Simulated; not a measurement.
**CuAu: equation of state with r2SCAN**

CuAu:

```
Au Cu
1.0
     2.81075    0.00000    0.00000
     0.00000    2.81075    0.00000
     0.00000    0.00000    3.68500
Au Cu
1 1
Direct
  0.00000 0.00000 0.00000
  0.50000 0.50000 0.50000
```

```yaml
Program: an electronic-structure code
Task: equation of state
Functional: r2SCAN
Potentials_or_basis: all-electron LAPW, scalar-relativistic
Basis_error_allowed: 0.001 eV/atom
k_mesh: 9 × 9 × 7
Occupations: fermi-dirac, width 0.05 eV
Spin: no spin polarisation
```

```yaml
Equilibrium_volume: 14.52 Å³/atom
Bulk_modulus_at_fixed_shape_and_positions: 159 GPa
Pressure_derivative_of_the_bulk_modulus: 5.6
```

Energy against volume, from the lowest point:
| volume (Å³/atom) | energy (meV/atom) |
| --- | --- |
| 13.683 | 27.25 |
| 13.974 | 11.02 |
| 14.265 | 2.25 |
| 14.556 | 0.00 |
| 14.847 | 3.47 |
| 15.139 | 11.95 |
| 15.430 | 24.81 |

All runs of the series together: 3.6 min on 1 thread of Arm Neoverse V2, with other jobs on the host.

Caveat: the cell was scaled at fixed shape and fractional positions, which overstates the stiffness of a crystal with free parameters, most of all of layers and chains. The run has no spin-orbit coupling, so splittings on Au are missing.
